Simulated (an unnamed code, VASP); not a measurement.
**TiCo3 in VASP and in the unnamed code**

Contents of INCAR:

```
SYSTEM = TiCo3
PREC = Accurate
ENCUT = 520
EDIFF = 1E-6
ISMEAR = 0
SIGMA = 0.026000000000000002
LREAL = .FALSE.
LASPH = .TRUE.
NELM = 120
ALGO = Normal
ISIF = 2
LWAVE = .FALSE.
LCHARG = .FALSE.
ISPIN = 2
MAGMOM = 2 2 2 1
LORBIT = 11
LMAXMIX = 4
GGA = PE
```

File KPOINTS:

```
Automatic mesh
0
G
  8 8 8
  0 0 0
```

POSCAR

```
TiCo3
1.0
    3.5710000000      0.0000000000      0.0000000000
    0.0000000000      3.5710000000      0.0000000000
    0.0000000000      0.0000000000      3.5710000000
Co Ti
3 1
Direct
    0.5000000000      0.5000000000      0.0000000000
    0.5000000000      0.0000000000      0.5000000000
    0.0000000000      0.5000000000      0.5000000000
    0.0000000000      0.0000000000      0.0000000000
```

The input input.yaml:

```yaml
crystal:
  lattice:
    - [3.571, 0.0, 0.0]
    - [0.0, 3.571, 0.0]
    - [0.0, 0.0, 3.571]
  atoms:
    - { symbol: Co, position: [0.5, 0.5, 0.0], spin: 2.0 }
    - { symbol: Co, position: [0.5, 0.0, 0.5], spin: 2.0 }
    - { symbol: Co, position: [0.0, 0.5, 0.5], spin: 2.0 }
    - { symbol: Ti, position: [0.0, 0.0, 0.0], spin: 1.0 }
hamiltonian:
  xc: pbe
  pseudopotentials: { kind: paw }
magnetization:
  spin_polarized: true
kpoints:
  mp_grid: { grid: [8, 8, 8] }
scf:
  occupations: { method: gaussian, width: 0.026 }
output:
  forces: true
  stress: true
  eigenvalues: true
```

Alike in both runs: task single point; functional PBE; k mesh 8 × 8 × 8; occupations gaussian, width 0.026 eV; collinear spin, ferromagnetic start.

```csv
,VASP,unnamed code
version,VASP 6.6.1,unnamed code
potentials or method,"VASP PAW PBE potentials, release 64 (Co, Ti_sv)",unnamed-code PAW
plane-wave cutoff (eV),520,420
valence electrons in the cell,39,63
```

|  | VASP | unnamed code | unnamed code less VASP |
| --- | --- | --- | --- |
| gap on the k mesh at the Fermi level (eV) | none | none | - |
| pressure (GPa) | 1.8 | 5.6 | +3.86 |
| net moment per atom (μB) | 0.37 | 0.65 | +0.274 |
| size of the moment on the site where the two differ most (μB) | 0.59 | 1.05 | +0.464 |

The net moments differ so much that the two runs ended in different magnetic states, which moves the other rows too. Site moments also hang on the region over which each program counts them. A gap of «none» marks a metal or a gap that the smearing closes. The two sets of potentials don't hold the same shells in valence.

Caveats: the starting moments weren't kept (unnamed code).

Run times:

- unnamed code: 2.4 s of wall time on 2 threads of an AMD EPYC 9B45 (Zen 5), started by `dft run input.yaml --threads 2 --pin off --max-ram 5632MiB --backend cpu --events-out ev --progress --plain --runs-dir out`.

Each time is that of a single run on a host shared with other jobs, which can slow it. A run may also have computed things that aren't shown. The unnamed code was a development build.
